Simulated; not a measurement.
Crystal: YbAs.

```xyz
2
Lattice="0.0000 2.8490 2.8490 2.8490 0.0000 2.8490 2.8490 2.8490 0.0000" Properties=species:S:1:pos:R:3 pbc="T T T"
Yb    0.0000    0.0000    0.0000
As    2.8490    2.8490    2.8490
```

Base run:

* Program: an electronic-structure code
* Functional: LDA
* Potentials or basis: all-electron LAPW, scalar-relativistic
* Cutoff: 269 eV (chosen from the basis error)
* Basis error allowed: 0.001 eV/atom
* k mesh: 8 × 8 × 8
* Occupations: fermi-dirac, width 0.05 eV
* Spin: collinear spin, ferromagnetic start
* Starting moments: [1.0, 0.0] μB

Its results: pressure -2.6 GPa; net moment 0.00 μB per cell.

The run is repeated on the same cell with these changes: functional from LDA to PBEsol; occupations from fermi-dirac, width 0.05 eV to gaussian, width 0.05 eV. What comes out?

Pressure -0.1 GPa; net moment 0.15 μB per cell; site moments Yb +0.14; As +0.01 μB.

Caveats: an open f shell can end in a state above the lowest; the starting moments weren't kept (some runs).

Wall-clock times with 2 atoms in the input: LDA band structure, 39 s on 2 threads of Arm Neoverse V1; PBEsol single point, 68 s on 2 threads of Arm Neoverse V2. The times give a sense of scale, and aren't a controlled comparison. The hosts were shared, and the program was a development build.
